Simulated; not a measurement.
# ZnGeAs2 (I-42d): reference runs

How does ZnGeAs2 come out in PBEsol? The cell is run as given and disturbed.

Everything below comes from runs of the program. Logs are shortened: lines on timing, memory, paths and dates and some standing lists are left out, and cuts for length are marked.

**Experimental background.**

A printed reference work, textbook reports, for a bulk crystal of ZnGeAs2 at 300 K: band gap 1.15 eV.

The runs below are set against these values where they give the same quantity.

## (1) Starting point

The structure is tetragonal, space group I-42d (No. 122). The conventional cell has a = 5.670 Å, b = 5.670 Å, c = 11.150 Å, α = 90.00°, β = 90.00°, γ = 90.00°. As (site symmetry 2) is surrounded by 2 Ge at 2.40 Å and 2 Zn at 2.49 Å. Around Ge (site symmetry -4) lie 4 As at 2.40 Å. Zn (site symmetry -4) has 4 As at 2.49 Å as nearest neighbours.

## (2) Single point, PBEsol

Input file input.yaml:

```yaml
crystal:
  lattice:
    - [-2.835, 2.835, 5.575]
    - [2.835, -2.835, 5.575]
    - [2.835, 2.835, -5.575]
  atoms:
    - { symbol: As, position: [0.139, 0.625, 0.014] }
    - { symbol: As, position: [0.875, 0.861, 0.486] }
    - { symbol: As, position: [0.611, 0.125, 0.986] }
    - { symbol: As, position: [0.375, 0.389, 0.514] }
    - { symbol: Ge, position: [0.25, 0.75, 0.5] }
    - { symbol: Ge, position: [0.5, 0.5, 0.0] }
    - { symbol: Zn, position: [0.75, 0.25, 0.5] }
    - { symbol: Zn, position: [0.0, 0.0, 0.0] }
hamiltonian:
  xc: pbesol
  pseudopotentials: { kind: paw }
kpoints:
  mp_grid: { grid: [7, 7, 7] }
scf:
  occupations: { method: fermi_dirac, width: 0.05 }
output:
  forces: true
  stress: true
  eigenvalues: true
```

Potentials or basis: built-in PAW.

Launch:

```bash
$ dft run input.yaml --threads 4 --pin off --max-ram 11264MiB --backend cpu --events-out ev --progress --plain --runs-dir out
```

What it wrote:

```text
Warning: RAYON_NUM_THREADS=4 ignored (pool sized by the plan → 4); use --threads N
Engine: dft, aarch64-unknown-linux-gnu
Pseudopotentials: kind: paw
Pseudopotential: As, paw, valence charge 15, recommended cutoff 420 eV (normal), As.paw
Pseudopotential: Ge, paw, valence charge 14, recommended cutoff 420 eV (normal), Ge.paw
Pseudopotential: Zn, paw, valence charge 12, recommended cutoff 420 eV (normal), Zn.paw
Functional definition: PBEsol
  exchange = pbesol_x
  correlation = pbesol_c
Crystal: 8 atoms, lattice volume = 179.230 Å³
Basis set: ecut = 420 eV, 3523 PW (Γ), exchange–correlation on 96×96×96 points (8 copies of the dense FFT grid, shifted against one another)
Bands: 68, of which v1, the nominal top of the filled ones, is band 56 counted from 1 (55 counted from 0)
Symmetry: 8 space group operations
Space group: I-42d (ITA 122), of the structure as read, at distance tolerance 5.6e-5 Å
k-points: 40 of 343 (time reversal used)
Non-local potential: As, projectors of the file, l = 0: 2, l = 1: 2, l = 2: 3, l = 3: 1
Non-local potential: Ge, projectors of the file, l = 0: 2, l = 1: 2, l = 2: 3, l = 3: 1
Non-local potential: Zn, projectors of the file, l = 0: 2, l = 1: 2, l = 2: 3, l = 3: 1
PAW form: soft (Blöchl's): semilocal exchange-correlation on the pseudo side does not see the compensation charge
PAW frozen core: As, regenerated for the run's functional, and the local potential with it (the file was generated under x = pbe(κ = 0.804, μ = 0.2195149727645171), c = pbe(β = 0.06672455060314922))
PAW frozen core: Ge, regenerated for the run's functional, and the local potential with it (the file was generated under x = pbe(κ = 0.804, μ = 0.2195149727645171), c = pbe(β = 0.06672455060314922))
PAW frozen core: Zn, regenerated for the run's functional, and the local potential with it (the file was generated under x = pbe(κ = 0.804, μ = 0.2195149727645171), c = pbe(β = 0.06672455060314922))
PAW one-centre angular grid: As, 590 points (default); XC on 64 Gauss nodes
PAW one-centre angular grid: Ge, 590 points (default); XC on 64 Gauss nodes
PAW one-centre angular grid: Zn, 590 points (default); XC on 64 Gauss nodes
Initial density: superposition of atomic densities (neutral atoms: chi_scale 0, normalization atom), corrected by the library's trained network
Initial wavefunctions: pseudopotential atomic-orbital guess
Functional: x = pbesol(κ = 0.804, μ = 0.12345679012345678), c = pbesol(β = 0.046)
SCF iter   1: F=—  HF=-34321.799020 eV  |F-HF|=—  |Δ(HF+E_count)|=         —  Δρ=3.15e-3  dr2=1.76e-2  ethr=1.77e-3  ⟨swp⟩=6.0  Hψ=10167  notcnv=0  defer=11
preconditioner: auto → Resta (q_TF=auto, 2.523 Å⁻¹)  ε∞=5.1  [insulator: Δε(μ)=0.257 eV  Ē_g=9.929 eV  σ=0.050 eV  W_gap=0.85  n_scr=44 (ndim 8)  ℏωp=20.0 eV  f_vac=0.079  D(μ)=0.02/eV (n_scr^D=0)  ε∞_Penn≈5.1]
SCF iter   2: F=—  HF=-34321.791678 eV  |F-HF|=—  |Δ(HF+E_count)|=   7.34e-3  Δρ=1.29e-3  dr2=4.56e-3  ethr=1.57e-5  ⟨swp⟩=3.0  Hψ=5490  notcnv=0  defer=61
SCF iter   3: F=—  HF=-34321.791080 eV  |F-HF|=—  |Δ(HF+E_count)|=   5.98e-4  Δρ=9.82e-4  dr2=1.82e-3  ethr=4.07e-6  ⟨swp⟩=2.0  Hψ=3402  notcnv=0  defer=32
automatic band count: iteration 3 solves 67 bands in place of 68: the levels show a gap, and the empty bands left out lie too high to hold charge; the band table lists the bands solved (type scf.n_extra_bands for more)
SCF iter   4: F=—  HF=-34321.790820 eV  |F-HF|=—  |Δ(HF+E_count)|=   2.60e-4  Δρ=2.99e-4  dr2=2.36e-4  ethr=1.63e-6  ⟨swp⟩=2.0  Hψ=3384  notcnv=0  defer=32
SCF iter   5: F=—  HF=-34321.790873 eV  |F-HF|=—  |Δ(HF+E_count)|=   5.31e-5  Δρ=1.22e-4  dr2=2.79e-5  ethr=2.11e-7  ⟨swp⟩=2.0  Hψ=3579  notcnv=0  defer=32
SCF iter   6: F=—  HF=-34321.790895 eV  |F-HF|=—  |Δ(HF+E_count)|=   2.22e-5  Δρ=2.28e-5  dr2=8.44e-7  ethr=2.49e-8  ⟨swp⟩=2.0  Hψ=3580  notcnv=0  defer=32
SCF iter   7: F=—  HF=-34321.790896 eV  |F-HF|=—  |Δ(HF+E_count)|=   6.48e-7  Δρ=9.54e-6  dr2=1.21e-7  ethr=7.53e-10  ⟨swp⟩=2.0  Hψ=4780  notcnv=0  defer=32
SCF iter   8: F=-34321.790896 eV  HF=-34321.790896 eV  |F-HF|=2.41e-8  |Δ(HF+E_count)|=   4.84e-8  Δρ=4.13e-6  dr2=2.18e-8  ethr=8.93e-11  ⟨swp⟩=8.2  Hψ=10724  notcnv=0
SCF 1 converged in 8 iterations: F = -34321.790896 eV  dr2 = 2.18e-8
SCF converged after 8 iterations
Free energy (F): -34321.790896 eV
Harris-Foulkes:  -34321.790896 eV  (|F-HF|=2.41e-8)
Internal energy: -34321.790653 eV  (E = F + TS)
E sigma→0 (E₀):  -34321.790774 eV
Entropy (-TS):   -0.000242 eV (-0.030 meV/atom)
Fermi energy:    8.349341 eV
--- Per-component energies (eV) ---
  E_band       = -1311.355308
  E_kinetic    = 899.501257
  E_local      = -16170.972496  (includes V_loc(G=0)·N_el)
  E_nonlocal   = -603.995622
  E_hartree    = 7804.059504
  E_xc         = -736.465474
  E_vxc        = -552.044558  (∫ρ·V_xc dr)
  E_paw        = -14710.596112  (= ΣΔE_a)
  E_vpaw       = -491.969763  (= ΣTr[D̂ρ^β])
  E_aug_tail   = -0.000041  (compensation charges beyond the density's cutoff)
  E_ewald      = -10810.617965
  E_core_change = 7.296297  (= ΣΔE_core)
  E_smearing   = -0.000242  (= −TS)
  E_closure    = 0.000000  (closes the sum)
  Σ components = -34321.790896   (vs F -34321.790896, Δ=0.00e0)
--- Forces (eV/Å), atoms counted from 1 ---
  atom   1  As     0.00000000    -0.87143554    -0.00000000
  atom   2  As     0.87143554     0.00000000    -0.00000000
  atom   3  As    -0.00000000     0.87143554     0.00000000
  atom   4  As    -0.87143554    -0.00000000     0.00000000
  atom   5  Ge     0.00000000    -0.00000000    -0.00000000
  atom   6  Ge     0.00000000    -0.00000000    -0.00000000
  atom   7  Zn     0.00000000    -0.00000000    -0.00000000
  atom   8  Zn     0.00000000    -0.00000000     0.00000000
  max |Σ_I F_I| component: 1.69e-16 eV/Å
--- Stress (GPa, compression-positive) ---
        0.575077       0.000000      -0.000000
       -0.000000       0.575077       0.000000
       -0.000000       0.000000       0.306037
  P = ⅓ Tr σ = 0.4854 GPa (4.854 kbar)
--- Band table (eV; the first three rows and the last of 40) ---
  k-point 0: bands = ["-27.2203", "-27.2196", "-27.2190", "-27.2190", "-27.2188", "-27.2184", "-27.2180", "-27.2180", "-27.1532", "-27.1525", "-27.1522", "-27.1522", "-27.1215", "-27.1209", "-27.1198", "-27.1198", "-27.1072", "-27.1071", "-27.1071", "-27.1070", "-16.7645", "-16.7643", "-16.7643", "-16.7588", "-16.7536", "-16.7536", "-16.7353", "-16.7335", "-16.7303", "-16.7278", "-5.2005", "-2.5625", "-2.5407", "-2.5407", "-1.2440", "1.2001", "1.2422", "1.2757", "1.2757", "1.3120", "1.3793", "1.3855", "1.4734", "1.4843", "1.4859", "1.4859", "3.3579", "3.9825", "3.9825", "4.2559", "4.6297", "5.7820", "5.7820", "8.1222", "8.1222", "8.1956", "8.4624", "9.4108", "9.7674", "11.1470", "11.1470", "11.4403", "12.6039", "12.8775", "12.9481", "12.9481", "14.0170"]
  k-point 1: bands = ["-27.2202", "-27.2196", "-27.2191", "-27.2191", "-27.2188", "-27.2184", "-27.2180", "-27.2180", "-27.1531", "-27.1524", "-27.1523", "-27.1523", "-27.1213", "-27.1209", "-27.1200", "-27.1199", "-27.1073", "-27.1072", "-27.1071", "-27.1070", "-16.7646", "-16.7642", "-16.7636", "-16.7587", "-16.7541", "-16.7540", "-16.7351", "-16.7336", "-16.7302", "-16.7279", "-5.0789", "-2.8327", "-2.6646", "-2.5686", "-0.9575", "1.0028", "1.2457", "1.2746", "1.3254", "1.3473", "1.3670", "1.3794", "1.4240", "1.4972", "1.5008", "1.6351", "3.2837", "4.0056", "4.0141", "4.6477", "4.6681", "5.7330", "5.9669", "6.5441", "7.6527", "8.0450", "9.5859", "9.6772", "10.7766", "11.0584", "11.2598", "11.9374", "12.2449", "12.4062", "12.7347", "13.1726", "14.0815"]
  k-point 2: bands = ["-27.2200", "-27.2195", "-27.2192", "-27.2192", "-27.2186", "-27.2185", "-27.2181", "-27.2181", "-27.1529", "-27.1524", "-27.1524", "-27.1524", "-27.1210", "-27.1207", "-27.1202", "-27.1202", "-27.1074", "-27.1073", "-27.1070", "-27.1069", "-16.7646", "-16.7642", "-16.7621", "-16.7584", "-16.7555", "-16.7549", "-16.7347", "-16.7336", "-16.7298", "-16.7282", "-4.7410", "-3.3280", "-2.8844", "-2.6484", "-0.4327", "0.8019", "1.2543", "1.2712", "1.3291", "1.3514", "1.3542", "1.3739", "1.4194", "1.4587", "1.5283", "1.6143", "2.9799", "3.7993", "4.4591", "4.9395", "5.3252", "5.3765", "6.2825", "6.4994", "6.8572", "7.8183", "9.9048", "9.9226", "10.6649", "11.3584", "11.9433", "11.9474", "12.3569", "12.4456", "13.4113", "13.5382", "14.1611"]
  k-point 39: bands = ["-27.2203", "-27.2203", "-27.2187", "-27.2187", "-27.2184", "-27.2184", "-27.2182", "-27.2181", "-27.1528", "-27.1528", "-27.1523", "-27.1522", "-27.1212", "-27.1212", "-27.1199", "-27.1199", "-27.1072", "-27.1071", "-27.1071", "-27.1070", "-16.7652", "-16.7650", "-16.7616", "-16.7614", "-16.7531", "-16.7527", "-16.7350", "-16.7349", "-16.7286", "-16.7285", "-4.3172", "-4.2705", "-2.7191", "-2.5666", "0.2975", "0.4284", "1.2775", "1.2892", "1.3063", "1.3296", "1.3719", "1.4015", "1.4069", "1.4398", "1.5097", "1.6900", "4.0373", "4.0393", "4.5706", "4.7375", "5.3740", "5.6377", "6.0305", "6.4747", "6.7044", "7.0407", "9.2824", "9.7372", "9.8355", "9.9246", "10.8311", "10.8989", "11.5564", "11.5670", "13.7807", "13.8876", "14.2983"]
```

Wall time 10 s (4 threads of Arm Neoverse V2, shared host); peak memory 0.79 GiB.

What came out:

| Property | Result |
| --- | --- |
| Free energy | -34321.7909 eV |
| Pressure | 0.5 GPa |
| Largest force | 0.871 eV/Å |
| Band gap on the k mesh | 0.27 eV, direct |

Forces on the atoms (eV/Å):
```
As   0.000 -0.871  0.000
As   0.871  0.000  0.000
As   0.000  0.871  0.000
As  -0.871  0.000  0.000
Ge   0.000  0.000  0.000
Ge   0.000  0.000  0.000
Zn   0.000  0.000  0.000
Zn   0.000  0.000  0.000
```

Stress tensor (GPa, compression positive):
```
0.58 0.00 0.00
0.00 0.58 0.00
0.00 0.00 0.31
```

Caveat: odd divisions of the mesh miss points on the zone boundary, where band edges often lie, so the gap on the mesh can be too wide; the PAW data sets come from PBE, with cores solved anew for the run's functional, which leaves a small shift of forces and pressure.

## (3) Single point, PBEsol (atoms moved at random, drawn with an rms of 0.05 Å)

Input file input.yaml:

```yaml
crystal:
  lattice:
    - [-2.835, 2.835, 5.575]
    - [2.835, -2.835, 5.575]
    - [2.835, 2.835, -5.575]
  atoms:
    - { symbol: As, position: [0.142535, 0.626891, 0.010814] }
    - { symbol: As, position: [0.874624, 0.867645, 0.488006] }
    - { symbol: As, position: [0.604325, 0.120088, 0.982728] }
    - { symbol: As, position: [0.374769, 0.392804, 0.518372] }
    - { symbol: Ge, position: [0.246731, 0.742284, 0.500252] }
    - { symbol: Ge, position: [0.505587, 0.5013, -0.00025] }
    - { symbol: Zn, position: [0.741897, 0.24123, 0.493059] }
    - { symbol: Zn, position: [0.009492, 0.00765, 0.011358] }
hamiltonian:
  xc: pbesol
  pseudopotentials: { kind: paw }
kpoints:
  mp_grid: { grid: [7, 7, 7] }
scf:
  occupations: { method: fermi_dirac, width: 0.05 }
output:
  forces: true
  stress: true
  eigenvalues: true
```

Potentials or basis: built-in PAW.

Launch:

```bash
$ dft run input.yaml --threads 4 --pin off --max-ram 11264MiB --backend cpu --events-out ev --progress --plain --runs-dir out
```

What it wrote:

```text
Warning: RAYON_NUM_THREADS=4 ignored (pool sized by the plan → 4); use --threads N
[... 1 set-up line as earlier in the session ...]
[... 79 lines left out ...]
  k-point 2: bands = ["-27.3335", "-27.3305", "-27.2912", "-27.2884", "-27.2635", "-27.2297", "-27.2214", "-27.2164", "-27.1934", "-27.1786", "-27.1483", "-27.1472", "-27.1234", "-27.1227", "-27.0826", "-27.0593", "-27.0477", "-27.0350", "-27.0269", "-27.0142", "-16.7797", "-16.7734", "-16.7661", "-16.7639", "-16.7567", "-16.7546", "-16.7447", "-16.7398", "-16.7337", "-16.7281", "-4.7766", "-3.3892", "-2.8404", "-2.6333", "-0.4430", "0.7804", "1.2288", "1.2498", "1.3148", "1.3246", "1.3499", "1.3700", "1.4125", "1.4497", "1.5182", "1.6001", "2.9858", "3.7782", "4.4932", "4.9577", "5.2837", "5.4597", "6.2467", "6.5129", "6.8357", "7.7920", "9.7913", "10.0007", "10.6578", "11.3654", "11.7629", "12.0301", "12.3419", "12.4920", "13.4006", "13.5670", "14.0833"]
  k-point 171: bands = ["-27.3335", "-27.3305", "-27.2912", "-27.2884", "-27.2635", "-27.2297", "-27.2214", "-27.2164", "-27.1934", "-27.1786", "-27.1483", "-27.1472", "-27.1233", "-27.1227", "-27.0826", "-27.0593", "-27.0477", "-27.0350", "-27.0269", "-27.0142", "-16.7796", "-16.7737", "-16.7665", "-16.7626", "-16.7575", "-16.7545", "-16.7447", "-16.7399", "-16.7337", "-16.7281", "-4.7315", "-3.4283", "-2.8684", "-2.6962", "-0.3602", "0.7771", "1.2390", "1.2632", "1.3040", "1.3167", "1.3531", "1.3724", "1.4188", "1.4353", "1.5150", "1.7328", "2.9138", "4.0108", "4.2308", "4.7590", "5.2381", "5.5131", "6.2932", "6.6587", "7.0202", "7.7927", "9.5453", "9.9715", "10.5188", "10.8550", "11.9805", "12.1235", "12.6235", "13.2147", "13.3709", "13.5109", "14.1953"]
```

Run time: 42 s. Hardware: 4 threads of Arm Neoverse V2, shared host; peak memory 1.6 GiB.

What came out:

| Property | Result |
| --- | --- |
| Free energy | -34321.6697 eV |
| Pressure | 0.7 GPa |
| Largest force | 1.288 eV/Å |
| Band gap on the k mesh | 0.22 eV, direct |

Forces in eV/Å, atoms in the order of the input:
```
As   0.141 -0.694 -0.560
As   0.669  0.249 -0.344
As   0.030  0.948  0.395
As  -1.274  0.183 -0.046
Ge   0.042 -0.622  0.992
Ge   0.179  0.245 -0.651
Zn   0.278 -0.021  0.516
Zn  -0.064 -0.287 -0.301
```

Stress tensor (GPa, compression positive):
```
 0.81 -0.40  0.49
-0.40  0.86 -0.32
 0.49 -0.32  0.38
```

Caveat: odd divisions of the mesh miss points on the zone boundary, where band edges often lie, so the gap on the mesh can be too wide; the PAW data sets come from PBE, with cores solved anew for the run's functional, which leaves a small shift of forces and pressure.

## (4) Against experiment

Step 2. A measured gap of ZnGeAs2 is 1.15 eV (300 K; a printed reference work, textbook); the calculated 0.27 eV misses it by -0.88 eV. Spin-orbit coupling on As, Ge is left out. The value is that of PBEsol, without temperature or zero-point motion. Semilocal functionals fall short of measured gaps as a rule.
